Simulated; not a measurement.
Input, command and steps of a relaxation.

```yaml
crystal:
  lattice:
    - [3.3353909825, 3.3353909825, 0.0]
    - [-3.3353909825, 3.3353909825, 0.0]
    - [0.0, 0.0, 6.4615025307]
  atoms:
    - { symbol: In, position: [0.0, 0.5, 0.75] }
    - { symbol: In, position: [0.5, 0.0, 0.75] }
    - { symbol: In, position: [0.5, 0.0, 0.25] }
    - { symbol: In, position: [0.0, 0.5, 0.25] }
    - { symbol: Au, position: [0.0, 0.0, 0.0] }
    - { symbol: Au, position: [0.5, 0.5, 0.5] }
basis:
  ecutwfc: 420
kpoints:
  mp_grid: { grid: [8, 8, 6] }
hamiltonian:
  xc: pbesol
scf:
  occupations: { method: gaussian, width: 0.1 }
output:
  forces: true
  stress: true
  eigenvalues: true
relax:
  adjacent_minimum: "off"
  f_tol: 0.008
  max_steps: 40
  cell: { stress_tol: 0.015, fix: [a, b, gamma] }
```

```bash
dft run input.yaml --threads 1 --pin off --max-ram 1331MiB --backend cpu --events-out ev --progress --plain --runs-dir out
```

Method: DFT PBEsol, scalar-relativistic, plane waves, PAW.

Of 4 frames 3 are shown, positions in Å and forces in eV/Å; the SCF threshold varies from step to step. Steps run on the plane waves of an earlier cell, with a Pulay correction in the pressure. The basis is chosen afresh for the last frame, the zero of the energies, and at times for earlier ones too; energy and pressure step there, also at an unchanged geometry.

```xyz
6
Lattice="3.3354 3.3354 0.0000 -3.3354 3.3354 0.0000 0.0000 0.0000 6.4615" Properties=species:S:1:pos:R:3:forces:R:3 pbc="T T T" step=1 free_energy_over_end_meV_per_atom=0.50 pressure_GPa=-1.86
In   -1.6677    1.6677    4.8461    0.0000    0.0000    0.0000
In    1.6677    1.6677    4.8461    0.0000    0.0000    0.0000
In    1.6677    1.6677    1.6154    0.0000    0.0000    0.0000
In   -1.6677    1.6677    1.6154    0.0000    0.0000    0.0000
Au    0.0000    0.0000    0.0000    0.0000    0.0000    0.0000
Au    0.0000    3.3354    3.2308    0.0000    0.0000    0.0000
6
Lattice="3.3354 3.3354 0.0000 -3.3354 3.3354 0.0000 0.0000 0.0000 6.3905" Properties=species:S:1:pos:R:3:forces:R:3 pbc="T T T" step=2 free_energy_over_end_meV_per_atom=-0.03 pressure_GPa=-1.19
In   -1.6677    1.6677    4.7929    0.0000    0.0000    0.0000
In    1.6677    1.6677    4.7929    0.0000    0.0000    0.0000
In    1.6677    1.6677    1.5976    0.0000    0.0000    0.0000
In   -1.6677    1.6677    1.5976    0.0000    0.0000    0.0000
Au    0.0000    0.0000    0.0000    0.0000    0.0000    0.0000
Au    0.0000    3.3354    3.1952    0.0000    0.0000    0.0000
6
Lattice="3.3354 3.3354 0.0000 -3.3354 3.3354 0.0000 0.0000 0.0000 6.4075" Properties=species:S:1:pos:R:3:forces:R:3 pbc="T T T" step=4 free_energy_over_end_meV_per_atom=0.00 pressure_GPa=-1.35
In   -1.6677    1.6677    4.8056    0.0000    0.0000    0.0000
In    1.6677    1.6677    4.8056    0.0000    0.0000    0.0000
In    1.6677    1.6677    1.6019    0.0000    0.0000    0.0000
In   -1.6677    1.6677    1.6019    0.0000    0.0000    0.0000
Au    0.0000    0.0000    0.0000    0.0000    0.0000    0.0000
Au    0.0000    3.3354    3.2037    0.0000    0.0000    0.0000
```

Spin–orbit coupling is left out, which can shift energies with elements as heavy as these.

Run time: the PBEsol cell relaxation behind this (6 atoms in its input) took 2.2 min of wall time on one thread (processor not recorded). The program was a development build.
